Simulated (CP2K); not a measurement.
# YSe (Fm-3m) in CP2K: single point with PBE

Aim: the single point of YSe with PBE.

All numbers are computed with CP2K 2026.2; they aren't measurements. Logs are shortened: lines on timing, memory, paths and dates and some standing lists are left out, and cuts for length are marked.

## (1) The cell of the first run

The structure is cubic, space group Fm-3m (No. 225). Conventional cell: a = 5.703 Å, b = 5.703 Å, c = 5.703 Å, α = 90.00°, β = 90.00°, γ = 90.00°. Y (site symmetry m-3m) has 6 Se at 2.85 Å as nearest neighbours. Se (site symmetry m-3m) has 6 Y at 2.85 Å as nearest neighbours.

## (2) Single point, PBE (the cell as VASP's run set it)

Contents of yse_scf.inp:

```
&GLOBAL
  PROJECT yse_scf
  RUN_TYPE ENERGY_FORCE
  PRINT_LEVEL LOW
&END GLOBAL
&FORCE_EVAL
  METHOD QS
  STRESS_TENSOR ANALYTICAL
  &DFT
    BASIS_SET_FILE_NAME BASIS_MOLOPT_UZH
    POTENTIAL_FILE_NAME POTENTIAL_UZH
    &MGRID
      CUTOFF 450
      REL_CUTOFF 60
      NGRIDS 5
    &END MGRID
    &QS
      METHOD GPW
      EPS_DEFAULT 1.0E-10
    &END QS
    &KPOINTS
      SCHEME MONKHORST-PACK 8 8 8
      GAMMA_CENTERED T
      SYMMETRY T
      SYMMETRY_BACKEND SPGLIB
    &END KPOINTS
    &SCF
      SCF_GUESS ATOMIC
      EPS_SCF 1.0E-6
      MAX_SCF 100
      ADDED_MOS 13
      CHOLESKY OFF
      EPS_EIGVAL 1.0E-7
      &DIAGONALIZATION ON
        ALGORITHM STANDARD
      &END DIAGONALIZATION
      &MIXING ON
        METHOD BROYDEN_MIXING
        ALPHA 0.4
        BETA 1.5
        NBUFFER 8
      &END MIXING
      &SMEAR ON
        METHOD GAUSSIAN
        SIGMA [eV] 0.02
      &END SMEAR
    &END SCF
    &XC
      &XC_FUNCTIONAL PBE
      &END XC_FUNCTIONAL
    &END XC
    &PRINT
      &KPOINTS ON
      &END KPOINTS
      &MULLIKEN ON
      &END MULLIKEN
      &MO ON
        ENERGIES T
        OCCUPATION_NUMBERS T
        &EACH
          QS_SCF 0
        &END EACH
        ADD_LAST NUMERIC
      &END MO
    &END PRINT
  &END DFT
  &SUBSYS
    &CELL
      ABC 4.0326299700 4.0326299700 4.0326299701
      ALPHA_BETA_GAMMA 59.9999999999 60.0000000004 60.0000000001
      PERIODIC XYZ
    &END CELL
    &COORD
      SCALED
      Y   0.5000000000 0.5000000000 0.5000000000
      Se  0.0000000000 0.0000000000 0.0000000000
    &END COORD
    &KIND Y
      BASIS_SET TZVP-MOLOPT-PBE-GTH-q11
      POTENTIAL GTH-PBE-q11
    &END KIND
    &KIND Se
      BASIS_SET TZVP-MOLOPT-PBE-GTH-q6
      POTENTIAL GTH-PBE-q6
    &END KIND
    &PRINT
      &ATOMIC_COORDINATES ON
      &END ATOMIC_COORDINATES
      &CELL ON
      &END CELL
      &SYMMETRY ON
      &END SYMMETRY
    &END PRINT
  &END SUBSYS
  &PRINT
    &FORCES ON
    &END FORCES
    &STRESS_TENSOR ON
    &END STRESS_TENSOR
  &END PRINT
&END FORCE_EVAL
```

Potentials or basis: POTENTIAL_UZH Y GTH-PBE-q11, Se GTH-PBE-q6; TZVP-MOLOPT-PBE-GTH basis.

Run with:

```bash
OMP_NUM_THREADS=1 cp2k.psmp -i yse_scf.inp -o yse_scf.out
```

yse_scf.out:

```text

 CP2K| version string:                                       CP2K version 2026.2
 CP2K| Input file name                                               yse_scf.inp

 GLOBAL| Force Environment number                                              1
 GLOBAL| Basis set file name                                    BASIS_MOLOPT_UZH
 GLOBAL| Potential file name                                       POTENTIAL_UZH
 GLOBAL| MM Potential file name                                     MM_POTENTIAL
 GLOBAL| Coordinate file name                                      __STD_INPUT__
 GLOBAL| Method name                                                        CP2K
 GLOBAL| Project name                                                    yse_scf
 GLOBAL| Run type                                                   ENERGY_FORCE
 GLOBAL| FFT library                                                       FFTW3
 GLOBAL| Diagonalization library                                       ScaLAPACK
 GLOBAL| Cholesky decomposition library                                ScaLAPACK
 GLOBAL| DGEMM library                                                      BLAS
 GLOBAL| Direct generalized diagonalization requested                          F
 GLOBAL| Matrix multiplication library                                 ScaLAPACK
 GLOBAL| Global print level                                                  LOW
 GLOBAL| Total number of message passing processes                             1
 GLOBAL| Number of threads for this process                                    1
 GLOBAL| CPU model name                                                  UNKNOWN

 CELL| Volume [angstrom^3]:                                            46.371391
 CELL| Vector a [angstrom]:       4.033     0.000     0.000   |a| =     4.032630
 CELL| Vector b [angstrom]:       2.016     3.492     0.000   |b| =     4.032630
 CELL| Vector c [angstrom]:       2.016     1.164     3.293   |c| =     4.032630
 CELL| Angle (b,c), alpha [degree]:                                    60.000000
 CELL| Angle (a,c), beta  [degree]:                                    60.000000
 CELL| Angle (a,b), gamma [degree]:                                    60.000000
 CELL| Numerically orthorhombic:                                              NO
 CELL| Periodicity                                                           XYZ

 CELL_REF| Volume [angstrom^3]:                                        46.371391
 CELL_REF| Vector a [angstrom     4.033     0.000     0.000   |a| =     4.032630
 CELL_REF| Vector b [angstrom     2.016     3.492     0.000   |b| =     4.032630
 CELL_REF| Vector c [angstrom     2.016     1.164     3.293   |c| =     4.032630
 CELL_REF| Angle (b,c), alpha [degree]:                                60.000000
 CELL_REF| Angle (a,c), beta  [degree]:                                60.000000
 CELL_REF| Angle (a,b), gamma [degree]:                                60.000000
 CELL_REF| Numerically orthorhombic:                                          NO
 CELL_REF| Periodicity                                                       XYZ

 GENERATE|  Preliminary Number of Bonds generated:                             0
 GENERATE|  Achieved consistency in connectivity generation.

 *******************************************************************************
 *******************************************************************************
 **            Copyright (C) by CP2K developers group (2000-2026)             **
 *******************************************************************************

 TOTAL NUMBERS AND MAXIMUM NUMBERS

  Total number of            - Atomic kinds:                                   2
                             - Atoms:                                          2
                             - Shell sets:                                     2
                             - Shells:                                        18
                             - Primitive Cartesian functions:                 11
                             - Cartesian basis functions:                     59
                             - Spherical basis functions:                     52

  Maximum angular momentum of- Orbital basis functions:                        3
                             - Local part of the GTH pseudopotential:          4
                             - Non-local part of the GTH pseudopotential:      4

 MODULE QUICKSTEP: ATOMIC COORDINATES IN ANGSTROM

   Atom Kind Element         X             Y             Z       Z(eff)     Mass
      1    1 Y    39      4.032630      2.328240      1.646314  11.0000  88.9059
      2    2 Se   34      0.000000      0.000000      0.000000   6.0000  78.9600

 Crystal Symmetry Information
       International Symbol:                                               Fm-3m
[... 15 lines left out ...]
                        level_shift [a.u.]:                             0.000000
                        added MOs                                        13    0
                        --------------------------------------------------------
                        Mixing method:                            BROYDEN_MIXING
                                                charge density mixing in g-space
                        --------------------------------------------------------
                        Smear method:                                   GAUSSIAN
                        Smearing width (sigma) [a.u.]:                  7.35E-04
                        Accuracy threshold:                             1.00E-10
                        --------------------------------------------------------
                        No outer SCF

 *******************************************************************************
                                    Kpoints
 *******************************************************************************
 BRILLOUIN| K-point scheme                                        Monkhorst-Pack
 BRILLOUIN| K-Point grid                                             8    8    8
 BRILLOUIN| Gamma-centered k-point mesh                                     ON
 BRILLOUIN| K-point symmetry accuracy                               0.100000E-05
 BRILLOUIN| K-Point point group symmetrization                                ON
 BRILLOUIN| Symmetry backend                                             SPGLIB
 BRILLOUIN| Symmetry reduction method                                    SPGLIB
 BRILLOUIN| Wavefunction type                                            COMPLEX
 BRILLOUIN| List of Kpoints [2 Pi/Bohr]                                       29
 BRILLOUIN| Number           Weight            X              Y              Z
 BRILLOUIN|     1           0.01562       -0.37500       -0.37500       -0.37500
 BRILLOUIN|     2           0.04688       -0.37500       -0.37500       -0.25000
 BRILLOUIN|     3           0.04688       -0.37500       -0.37500       -0.12500
 BRILLOUIN|     4           0.01172       -0.37500       -0.37500        0.00000
 BRILLOUIN|     5           0.04688       -0.37500       -0.37500        0.12500
 BRILLOUIN|     6           0.02344       -0.37500       -0.37500        0.25000
[... 21 lines left out ...]
 BRILLOUIN|    28           0.00781        0.00000        0.00000        0.50000
 BRILLOUIN|    29           0.00586        0.00000        0.50000        0.50000
 *******************************************************************************

 Extrapolation method: initial_guess

 Number of electrons:                                                         17
 Number of occupied orbitals:                                                  9
 Number of molecular orbitals:                                                22

 Number of orbital functions:                                                 52
 Number of independent orbital functions:                                     52

 SCF WAVEFUNCTION OPTIMIZATION

  Step     Update method      Time    Convergence         Total energy    Change
  ------------------------------------------------------------------------------
     1 NoMix/Diag. 0.40E+00    3.3     1.35216714       -48.0836227324 -4.81E+01
     2 Broy./Diag. 0.40E+00    3.1     0.03408684       -47.7778325161  3.06E-01
     3 Broy./Diag. 0.40E+00    3.1     0.08616712       -47.7367339142  4.11E-02
     4 Broy./Diag. 0.40E+00    3.1     0.01349467       -47.7428569833 -6.12E-03
     5 Broy./Diag. 0.40E+00    3.1     0.00194380       -47.7457467810 -2.89E-03
     6 Broy./Diag. 0.40E+00    3.1     0.00063070       -47.7429791808  2.77E-03
     7 Broy./Diag. 0.40E+00    3.1     0.00014851       -47.7415259898  1.45E-03
     8 Broy./Diag. 0.40E+00    3.1     0.00006837       -47.7414894146  3.66E-05
     9 Broy./Diag. 0.40E+00    3.1     0.00002565       -47.7419026660 -4.13E-04
    10 Broy./Diag. 0.40E+00    3.1     0.00002191       -47.7420650761 -1.62E-04
    11 Broy./Diag. 0.40E+00    3.1     0.00000244       -47.7421133963 -4.83E-05
    12 Broy./Diag. 0.40E+00    3.1     0.00000140       -47.7421200124 -6.62E-06
    13 Broy./Diag. 0.40E+00    3.1     0.00000018       -47.7421213140 -1.30E-06

  *** SCF run converged in    13 steps ***

  Electronic density on regular grids:        -16.9999999999        0.0000000001
  Core density on regular grids:               16.9999999980       -0.0000000020
  Total charge density on r-space grids:       -0.0000000019
  Total charge density g-space grids:          -0.0000000019

  Overlap energy of the core charge distribution:               0.00000000000081
  Self energy of the core charge distribution:                -91.72321536724682
  Core Hamiltonian energy:                                     20.60151737165677
  Hartree energy:                                              30.63383164628227
  Exchange-correlation energy:                                 -7.25423687741130
  Smearing free energy correction:                             -0.00001808725649
  Fermi energy:                                                 0.36238163593226

  Total energy:                                               -47.74212131396826
  Total energy (extrapolated to sigma->0):                    -47.74211227034002

 MO| EIGENVALUES AND OCCUPATION NUMBERS FOR K POINT 1
 MO|
 MO|  Index      Eigenvalue [a.u.]        Eigenvalue [eV]             Occupation
 MO|      1              -1.237903             -33.685066               2.000000
 MO|      2              -0.513015             -13.959857               2.000000
 MO|      3              -0.503701             -13.706395               2.000000
 MO|      4              -0.503701             -13.706395               2.000000
 MO|      5              -0.162627              -4.425313               2.000000
 MO|      6               0.123092               3.349510               2.000000
[... 384 lines left out ...]
 MO|     21               0.986697              26.849386               0.000000
 MO|     22               1.028161              27.977691               0.000000
 MO| Sum:                                                              16.000000
 MO| E(Fermi):            0.362382 a.u.          9.860906 eV

 [... the levels of further k-points ...]

 !-----------------------------------------------------------------------------!
                     Mulliken Population Analysis

 #  Atom  Element  Kind  Atomic population                           Net charge
       1     Y        1         10.575831                              0.424169
       2     Se       2          6.424169                             -0.424169
 # Total charge                             17.000000                  0.000000

 !-----------------------------------------------------------------------------!

 ENERGY| Total FORCE_EVAL ( QS ) energy [hartree]            -47.742120797034701

 FORCES| Atomic forces [hartree/bohr]
 FORCES|   Atom     x               y               z               |f|
 FORCES|      1  4.27643884E-14  6.76375090E-14 -1.78031900E-14   8.19791383E-14
 FORCES|      2 -1.13776258E-15 -5.94896783E-15  3.77832369E-16   6.06856484E-15
 FORCES| Sum     4.16266258E-14  6.16885412E-14 -1.74253577E-14
 FORCES| Total atomic force                                       7.64322915E-14

 STRESS| Analytical stress tensor [bar]
 STRESS|                        x                   y                   z
 STRESS|      x        3.25841879737E+04  -1.29710368733E-01  -3.64707768584E-02
 STRESS|      y       -1.29710368733E-01   3.25842060480E+04  -6.69928286002E-02
 STRESS|      z       -3.64707768584E-02  -6.69928286002E-02   3.25842651224E+04
 STRESS| 1/3 Trace                                             3.25842197147E+04
 STRESS| Determinant                                           3.45956883811E+13

 STRESS| Eigenvectors and eigenvalues of the analytical stress tensor [bar]
 STRESS|                        1                   2                   3
 STRESS| Eigenvalues   3.25840431722E+04   3.25842780600E+04   3.25843379119E+04
 STRESS|      x           0.676270368632     -0.502961397875     -0.538226923107
 STRESS|      y           0.667095581869      0.108209792092      0.737071316459
 STRESS|      z           0.312476996212      0.857508293338     -0.408702402361
```

It took 50 s on 1 thread of Arm Neoverse V2, shared host; peak memory 0.34 GiB.

Results:

```yaml
Free_energy: -1299.1292 eV
Pressure: 3.3 GPa
Band_gap_on_the_k_mesh: none (metal or under the smearing width)
Mulliken_charges: Y +0.42; Se -0.42 e
```

Caveat: Mulliken charges move with the basis; the basis of atomic orbitals isn't converged, which shifts pressures, moduli and gaps.
